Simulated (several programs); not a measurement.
**Many methods on one cell: TlBiTe2 (R-3m)**

Measured values to be reproduced:
- volume: 34.17 Å³ an atom (from the lattice constants; hexagonal cell a; a printed reference work on crystal structures of layered ternary compounds)

A 4-atom cell of TlBiTe2 started from a crystallographic database, relaxed with r2SCAN in the unnamed code, was computed with several methods. The symmetry is R-3m (No. 166, trigonal); conventional cell a = 4.555 Å, c = 23.817 Å, 35.66 Å³ an atom. Tl is surrounded by 6 Te at 3.43 Å; Bi is surrounded by 6 Te at 3.17 Å; Te is surrounded by 3 Bi at 3.17 Å and 3 Tl at 3.43 Å. No spin polarisation and no zero-point or thermal motion.

Space group R-3m:H (No. 166). a = 4.555 Å, b = 4.555 Å, c = 23.817 Å, α = 90.00°, β = 90.00°, γ = 120.00°
```json
{"atom": "Tl", "site": "3a", "symmetry": "-3m", "x": "0.0000", "y": "0.0000", "z": "0.0000"}
{"atom": "Bi", "site": "3b", "symmetry": "-3m", "x": "0.6667", "y": "0.3333", "z": "0.8333"}
{"atom": "Te", "site": "6c", "symmetry": "3m", "x": "0.0000", "y": "0.0000", "z": "0.7591"}
```

Gaps and times are for a single point on this cell; volume and bulk modulus come from each method's own relaxation or energy curve at fixed shape, which is too stiff where a cell has free coordinates or axes. Times are rough, from shared hosts (Arm Neoverse V1), and each method has its own mesh and cell size. A double dagger marks a value from a curve with shape and coordinates held. PM6 (MOPAC), PM7 (MOPAC), GFN1-xTB (tblite), GFN2-xTB (tblite) treat a cluster of cells at its zone centre, which samples few k points: where these miss a band edge, the gap comes out too large for that reason alone. Gaps from k meshes are read at a limited set of points (mesh, symmetry points, PBE's band edges), so each method's own least gap may be somewhat smaller. xTB and the PM methods were fitted mostly to molecules, and can miss a solid's gap by electronvolts. Minimal bases can be far off for gaps. Times of the plane-wave ladder aren't listed, since it ran on unlike processors and cards. Curves at held shape can't give the bulk modulus of a layered or molecular crystal, so none is listed. GLLB-SC's gap includes the derivative discontinuity. d marks a direct gap, i an indirect one (no mark: not told apart), a dash a value that wasn't computed or didn't pass its checks.

```tsv
method	kind	gap (eV)	own volume (Å³/atom)	bulk modulus (GPa)	atoms computed	processor time
PBEsol	semilocal	–	33.74	–	4	–
light PBE (260 eV and a coarse mesh)	light plane-wave	0.43 i	–	–	4	3 s
GFN1-xTB (tblite)	tight binding	0.79	–	–	cluster	–
PBE/single zeta (GPAW)	small basis	0.27 d	–	–	4	–
GFN2-xTB (tblite)	tight binding	0.57	–	–	cluster	–
PBE	semilocal	0.40 i	36.30	–	4	–
LDA	semilocal	0.36 d	–	–	4	–
PM7 (MOPAC)	semi-empirical	4.58	–	–	cluster	–
r2SCAN	semilocal	0.66 d	35.66	–	4	–
PBE/SZV (CP2K)	small basis	0.30 d	38.81‡	–	4	–
PBE/DZVP (CP2K)	small basis	0.36 i	36.68‡	–	4	–
PM6 (MOPAC)	semi-empirical	2.51	–	–	cluster	–
GLLB-SC (GPAW)	model potential	0.94	–	–	4	–
PBE+SOC	semilocal	0.08 i	–	–	4	–
PBE0	hybrid	1.28 d	–	–	4	–
HSE06	hybrid	0.76 d	–	–	4	–
```

Against HSE06 (0.76 eV) and with closed or daggered gaps left aside, the nearest gap at the points sampled is that of GFN1-xTB (tblite) (+0.03 eV) and the farthest that of PM7 (MOPAC) (+3.82 eV). HSE06 is only a yardstick of convenience, and nearness to it can be luck.

Volumes against r2SCAN's: PBEsol -5.4 %, PBE +1.8 %.

Comparison with experiment:
- Volume, measured 34.17 Å³ an atom: PBEsol -1.3 %, PBE +6.2 %, r2SCAN +4.3 %.
The calculations are for a static lattice; samples hold vibrations, temperature and, in optical gaps, excitons. A measured value is shown where most reports agree with it, and only for the quantities listed.

Only the rows marked +SOC include spin-orbit coupling.
